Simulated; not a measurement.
## LuInPt: what a change of scf.eigensolver.kind, basis.precision does

Level of theory: PBEsol, no spin polarisation, scalar-relativistic; plane waves to 420 eV (PAW set soft_2), k-mesh 4×8×4. These are the settings of the reference run.

Cell:

```xyz
12
Lattice="6.7977 0.0000 0.0000 0.0000 4.4094 0.0000 0.0000 0.0000 8.2101" Properties=species:S:1:pos:R:3 pbc="T T T"
Lu    6.5746    3.3070    2.6407
Lu    3.6219    1.1023    6.7457
Lu    3.1758    3.3070    1.4644
Lu    0.2231    1.1023    5.5694
In    1.0070    1.1023    0.4951
In    4.4058    1.1023    3.6099
In    5.7907    3.3070    7.7150
In    2.3919    3.3070    4.6001
Pt    1.6453    1.1023    3.1157
Pt    5.0442    1.1023    0.9893
Pt    1.7535    3.3070    7.2208
Pt    5.1524    3.3070    5.0944
```

The reference run of this cell is solved again as a single point with these keys changed:

| key | reference run | changed run |
| --- | --- | --- |
| scf.eigensolver.kind | not typed | davidson |
| basis.precision | not typed | f64 |

Problem. How far do the results move?

Solution. 

```
                                    quantity  reference run  changed run
energy, changed less reference (meV an atom)              0          0.0
                              pressure (GPa)            0.0          0.0
                        largest force (eV/Å)           0.01         0.01
                        gap on the mesh (eV)           0.00         0.00
```

The results hardly move, so these settings together matter little here, or the typed value is the one that the program takes anyway. It took 9 iterations from the trained starting density.

Caveats: a single point, atoms not relaxed again.

Cost: of two timed runs behind this (inputs of 12 atoms), the shorter took 35 s of wall time and the longer 2.5 min, on 8 threads of Arm Neoverse V1. Among them: PBEsol cell relaxation, 2.5 min. Launch command: `dft run input.yaml --threads 8 --pin off --max-ram 14336MiB --backend cpu --events-out ev --progress --plain --runs-dir out`. The hosts were shared with other jobs. The program was a development build.
